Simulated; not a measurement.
ZnO: H interstitial

The calculation used DFT PBE, scalar-relativistic, plane waves, PAW. (420 eV cutoff, 2×2×2 k-mesh, shifted by half a step, Gaussian smearing of 0.01 eV, collinear spin in charge 0 alone)

Host crystal, relaxed:

```cif
data_structure
_symmetry_space_group_name_H-M 'P 1'
_symmetry_Int_Tables_number 1
_cell_length_a 3.2654
_cell_length_b 3.2654
_cell_length_c 3.2654
_cell_angle_alpha 60.000
_cell_angle_beta 60.000
_cell_angle_gamma 60.000
_cell_volume 24.62
loop_
_atom_site_label
_atom_site_type_symbol
_atom_site_fract_x
_atom_site_fract_y
_atom_site_fract_z
_atom_site_occupancy
Zn1 Zn 0.00000 0.00000 0.00000 1
O1 O 0.75000 0.75000 0.75000 1
```

Supercell of 32 atoms, rows in host cell vectors: 1 1 1; 1 1 -3; -3 1 1. Atoms relax at the host's cell, keeping the symmetry that the supercell leaves at the site. The cell is small, so energies carry finite-size errors of tenths of an eV. The host's Kohn–Sham gap is 0.64 eV. Atoms are taken from and returned to the elements' standard states. Charged cells are corrected for image charges with the computed static dielectric tensor (mean 11.2) and aligned with the host's potential at far atoms (alignment terms reach 0.07 eV; the program doubts the alignment in some charges, where it is up to 0.07 eV). No band-filling term is added, and the Fermi level counts from the host's valence band top.

Defect: H interstitial at (0.500, 0.500, 0.500) of the host cell.

(1) What is the formation energy of the neutral defect?

(2) Does the neutral defect carry a moment, and how do its surroundings relax?

(3) Charges +1, 0, -1 were computed. Which is stable where in the gap?

Results:

(1) 2.69 eV.

(2) It changes the cell's moment by 1.00 μB. The nearest neighbours before are 4 O at 2.00 Å, 6 Zn at 2.31 Å; after relaxation the atoms near the site are 4 O at 2.07 Å, 6 Zn at 2.30 Å; the largest move is 0.07 Å.

(3) Among the charges computed the stable one is +1 at the valence band top and stays so across the gap. In charge -1 the extra carrier would gain by moving to a band edge of the host, so it isn't bound in the gap. Other sites of the defect weren't tried. Levels between neighbouring charges: (+1/0) 1.31 eV, (0/-1) 1.52 eV.

Cost: 4 runs of about 5.3 core-minutes in all, on Intel Xeon Platinum 8488C (Sapphire Rapids) (shared hosts).